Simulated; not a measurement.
Here is a calculation.

File input.yaml:

```yaml
crystal:
  lattice:
    - [0.0, 2.7255, 2.7255]
    - [2.7255, 0.0, 2.7255]
    - [2.7255, 2.7255, 0.0]
  atoms:
    - { symbol: Se, position: [0.5, 0.5, 0.5] }
    - { symbol: Mg, position: [0.0, 0.0, 0.0] }
kpoints:
  mp_grid: { grid: [8, 8, 8] }
scf:
  occupations: { method: fermi_dirac, width: 0.05 }
hamiltonian:
  xc: pbe
  pseudopotentials: { kind: all_electron, lapw: { basis_error: 0.001 } }
output:
  forces: true
  stress: true
  eigenvalues: true
  populations: true
```

Potentials or basis: all-electron LAPW, scalar-relativistic.

Launch:

```sh
$ dft run input.yaml --threads 1 --pin off --max-ram 2560MiB --backend cpu --events-out ev --progress --plain --runs-dir out
```

**Question.** Predict the band gap on the k mesh.

**Answer.** 1.82 eV, indirect (least direct gap 2.60 eV).

**Question.** Estimate the pressure.

**Answer.** 2.0 GPa.

**Question.** What does it give for the Loewdin charges?

**Answer.** Se -1.26; Mg +1.42 e.

 PBE gaps usually lie below the measured ones, often by a third to a half.

The PBE single point behind this (2 atoms in its input) took 7.4 s (wall time) on one thread of Intel Xeon Platinum 8259CL (Skylake/Cascade Lake), with a peak memory of 0.29 GiB. The host was shared with other jobs. The program was a development build.
